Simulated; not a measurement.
Rb2PdC2:

```
CELL_PARAMETERS angstrom
5.35810 0.00000 0.00000
-2.67905 4.64025 0.00000
0.00000 0.00000 5.28880
ATOMIC_POSITIONS crystal
Pd 0.00000 0.00000 0.00000
Rb 0.66667 0.33333 0.72250
Rb 0.33333 0.66667 0.27750
C 0.00000 0.00000 0.61910
C 0.00000 0.00000 0.38090
```

| Quantity | Value |
| --- | --- |
| Program | unnamed code |
| Task | single point |
| Functional | PBE |
| Potentials or basis | built-in PAW |
| Cutoff | 420 eV (not typed: the program's choice for these potentials) |
| k mesh | 6 × 6 × 5 |
| Occupations | fermi-dirac, width 0.05 eV |
| Spin | no spin polarisation |

On this cell: pressure 1.1 GPa; largest force 0.777 eV/Å; band gap on the k mesh 1.99 eV, direct.

The same run follows on a disturbed copy (atoms moved at random, drawn with an rms of 0.05 Å):

```
Pd Rb C
1.0
     5.35810    0.00000    0.00000
    -2.67905    4.64025    0.00000
     0.00000    0.00000    5.28880
Pd Rb C
1 2 2
Direct
  0.00877 0.01182 0.00654
  0.66660 0.34066 0.71567
  0.32889 0.65514 0.27353
  0.00407 0.99995 0.61530
  0.99911 0.99858 0.37457
```

Task: What does the disturbed cell give?

Result: The energy moves by +9.9 meV/atom; pressure 0.9 GPa; largest force 1.238 eV/Å; band gap on the k mesh 1.94 eV, indirect (least direct gap 1.95 eV).

Forces in eV/Å, atoms in the order of the input:
```
Pd  -0.046 -0.354 -1.186
Rb   0.071 -0.064  0.014
Rb  -0.016  0.161  0.032
C   -0.083  0.151  0.263
C    0.074  0.106  0.876
```

Stress tensor (GPa, compression positive):
```
 0.95  0.08 -0.01
 0.08  1.21 -0.05
-0.01 -0.05  0.55
```

Caveats: odd divisions of the mesh miss points on the zone boundary, where band edges often lie, so the gap on the mesh can be too wide.

A k mesh can miss the band edges.

Cost: of two timed runs behind this (PBE single point; inputs of 5 atoms), the shorter took 3.9 s of wall time and the longer 26 s, on 2 threads of Intel Xeon at 2.7 GHz. Launch command: `dft run input.yaml --threads 2 --pin off --max-ram 5120MiB --backend cpu --events-out ev --progress --plain --runs-dir out`. The hosts were shared, and the program was a development build.
